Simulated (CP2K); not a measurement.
The system is TiBr2.

```
Br Ti
1.0
     3.62900    0.00000    0.00000
    -1.81450    3.14281    0.00000
     0.00000    0.00000    6.49200
Br Ti
2 1
Direct
  0.66667 0.33333 0.75000
  0.33333 0.66667 0.25000
  0.00000 0.00000 0.00000
```

Program: CP2K 2026.2. Alike in all runs: task band structure; no spin polarisation; cell as given; k mesh 8 × 8 × 4.

Problem. Order these runs on this cell by their pressure, lowest first.
A. level SCAN; potentials or basis POTENTIAL_UZH Br GTH-SCAN-q7, Ti GTH-SCAN-q12; TZVP-MOLOPT-SCAN-GTH basis; smearing fermi-dirac 0.05 eV; EPS_DEFAULT 1.0E-9; points a segment of the path (NPOINTS) 6; bands added on the path 2; CUTOFF of the grids 675 Ry
B. level LDA; potentials or basis GTH_POTENTIALS Br GTH-PADE-q7, Ti GTH-PADE-q12; TZVP-MOLOPT-PBE-GTH basis; smearing fermi-dirac 0.05 eV; EPS_DEFAULT 1.0E-10; points a segment of the path (NPOINTS) 10; bands added on the path 6; CUTOFF of the grids 450 Ry
C. level TASK; potentials or basis POTENTIAL_UZH Br GTH-SCAN-q7, Ti GTH-SCAN-q12; TZVP-MOLOPT-SCAN-GTH basis; smearing fermi-dirac 0.01 eV; EPS_DEFAULT 1.0E-10; points a segment of the path (NPOINTS) 10; bands added on the path 2; CUTOFF of the grids 675 Ry

Solution. B (-6.1 GPa), A (-2.0 GPa), C (4.3 GPa).

Caveats: the basis of atomic orbitals isn't converged, which shifts pressures, moduli and gaps; the potentials were made for another functional, which shifts forces and pressure (some runs).

Not every run made on this cell is shown here.

Wall time of the runs with 3 atoms in the input: LDA band structure, 24 s; SCAN band structure, 78 s; TASK band structure, 2 min. They ran on one thread of Arm Neoverse V2. Launch command: `OMP_NUM_THREADS=1 cp2k.psmp -i tibr2_bands.inp -o tibr2_bands.out`. This isn't a like-for-like benchmark. The hosts were shared with other jobs, which can slow a run.
